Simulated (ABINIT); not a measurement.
NaCNO:

```
Na O N C
1.0
     4.39522   -4.74427    0.00000
     4.39522    4.74427    0.00000
    -4.09684    0.00000    4.40486
Na O N C
1 1 1 1
Direct
  0.04895 0.04895 0.57029
  0.10683 0.10683 0.26882
  0.87468 0.87468 0.72001
  0.98954 0.98954 0.99088
```

The cell comes from a database or a generator and needn't be the stable form of this composition.

| Quantity | Value |
| --- | --- |
| Program | ABINIT 10.8.3 (patched build) |
| Task | single point |
| Functional | PBE |
| Potentials or basis | JTH PAW PBE v2.0 |
| Cutoff | 1088 eV |
| k mesh | 5 × 5 × 6 |
| Occupations | fermi-dirac, width 0.05 eV |
| Spin | no spin polarisation |

On this cell: pressure -0.2 GPa; largest force 0.312 eV/Å; band gap on the k mesh 3.73 eV, indirect (least direct gap 3.78 eV).

The same run follows on a disturbed copy (atoms moved at random, drawn with an rms of 0.05 Å):

```
Na O N C
1.0
     4.39522   -4.74427    0.00000
     4.39522    4.74427    0.00000
    -4.09684    0.00000    4.40486
Na O N C
1 1 1 1
Direct
  0.03537 0.04433 0.56357
  0.11021 0.10382 0.26787
  0.88088 0.87917 0.72268
  0.98555 0.99062 0.98651
```

What changes?

The energy moves by +14.6 meV/atom; pressure 0.5 GPa; largest force 3.579 eV/Å; band gap on the k mesh 3.84 eV, indirect (least direct gap 3.88 eV).

Forces on the atoms (eV/Å):
```
Na   0.415  0.003 -0.248
O   -0.215  0.289 -1.090
N    0.023  0.178 -2.202
C   -0.223 -0.470  3.541
```

Stress tensor (GPa, compression positive):
```
 0.40  0.01 -0.61
 0.01 -0.19  0.10
-0.61  0.10  1.29
```

Caveats: the atomic spheres overlap; an odd mesh through Γ misses points on the zone boundary, where band edges often lie.

Cost: of two timed runs behind this (PBE single point; inputs of 4 atoms), the shorter needed 9.7 min of wall time and the longer 16 min, on one thread of Arm Neoverse V2. Launch command: `abinit run.abi > log 2>&1`. The hosts were shared, so the times are rough.
